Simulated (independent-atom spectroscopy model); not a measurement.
# Simulated characterisation of Mg₃As₂

Density 3.487 g/cm³ (from a cell in the Crystallography Open Database); formula mass 223 g/mol; mass fractions Mg 32.7 %, As 67.3 %.

**X-ray fluorescence.** Calculated with the Sherman equation for a thick sample under monochromatic light: primary fluorescence only, ideal detector. Only a fixed set of main lines is modelled (Kα, Kβ; from Sc Lℓ, Lη, Lα, Lβ1-4,6,15, Lγ1-3; from Gd Mα and Mβ, which are rough), and Siegbahn partners within 80 eV are merged at their weighted mean. Lines under 1 keV or 0.3 % are left out.

Conditions: 17.479 keV photons, incidence 45°, take-off 45° from the surface.

```
energy (keV)  assignment  relative intensity  depth (μm)
      10.532    As Kα1,2               100.0          27
      11.724    As Kβ1,3                16.3          30
      11.864      As Kβ2                0.61          30
```

The depth is the 1/e sampling depth of each line in this geometry.

**Photoelectron survey.** Simulated without chemical shifts from Dirac-Slater cross sections, dipole angular factors and TPP-2M paths; analyser transmission is flat. The TPP-2M gap parameter is set to 0, which shortens the paths if the solid is an insulator. Listed are full shells bound by more than 14 eV, with kinetic energy above 150 eV and area above 1 % of the strongest (a doublet is listed only if both partners pass the cuts on binding and kinetic energy, and then whole if its stronger partner passes 1 %); Auger lines and the 2s levels of N, O and F are left out, and shallow levels are bands in real solids.

Conditions: photon energy 1486.7 eV, 54.7° between source and analyser.

```tsv
binding energy (eV)	assignment	relative intensity
41.7	As 3d	45.6
49.3	Mg 2p	12.5
88.6	Mg 2s	21.3
141.2	As 3p3/2	64.2
146.2	As 3p1/2	33.2
204.7	As 3s	30.7
1303.0	Mg 1s	100.0
```

**Electron mean free paths.** Calculated: TPP-2M for λ, Dirac partial waves of free atoms for elastic scattering, and the effective attenuation length L = λ(1 − 0.738 ω), ω being the single-scattering albedo. The TPP-2M gap parameter is set to 0, which shortens the paths if the solid is an insulator. Both formulas are extrapolated above 2 keV.

TPP-2M valence count per formula unit: 16; free-electron plasmon energy 14.4 eV.

```
energy (eV)  inelastic λ (nm)  elastic (nm)  transport (nm)  albedo  attenuation length (nm)
        176             0.719         0.580            1.65   0.303                    0.558
        200             0.774         0.614            1.77   0.304                    0.601
        300              1.00         0.759            2.50   0.286                    0.790
        500              1.43          1.02            4.25   0.251                     1.16
       1200              2.77          1.76            12.8   0.177                     2.41
       1560              3.41          2.09            18.4   0.156                     3.01
       3000              5.79          3.25            48.0   0.108                     5.33
       5000              8.85          4.69             106   0.077                     8.34
```

**X-ray optical constants.** With n = 1 − δ + iβ, δ and β are computed by summing Henke factors over the formula unit; they are rough near edges. The attenuation length counts photoabsorption alone, and no critical angle is given where β exceeds 0.3 δ.

| hν (eV) | δ | β | attenuation length (μm) | critical angle (°) |
| --- | --- | --- | --- | --- |
| 91.84 | 1.103e-02 | 2.997e-02 | 0.0359 | – |
| 166 | 1.021e-02 | 1.139e-02 | 0.0522 | – |
| 712 | 1.037e-03 | 1.844e-04 | 0.751 | 2.61 |
| 1080 | 4.111e-04 | 4.409e-05 | 2.07 | 1.64 |
| 1253.6 | 2.468e-04 | 2.591e-05 | 3.04 | 1.27 |
| 1486.7 | 2.254e-04 | 1.165e-04 | 0.570 | – |
| 4510.8 | 3.289e-05 | 2.358e-06 | 9.28 | 0.465 |
| 5414.7 | 2.268e-05 | 1.187e-06 | 15.4 | 0.386 |
| 6403.8 | 1.611e-05 | 6.298e-07 | 24.5 | 0.325 |
| 8047.8 | 1.010e-05 | 2.645e-07 | 46.4 | 0.257 |
| 8410 | 9.225e-06 | 2.236e-07 | 52.5 | 0.246 |

The total electron density is 0.961 per Å³.
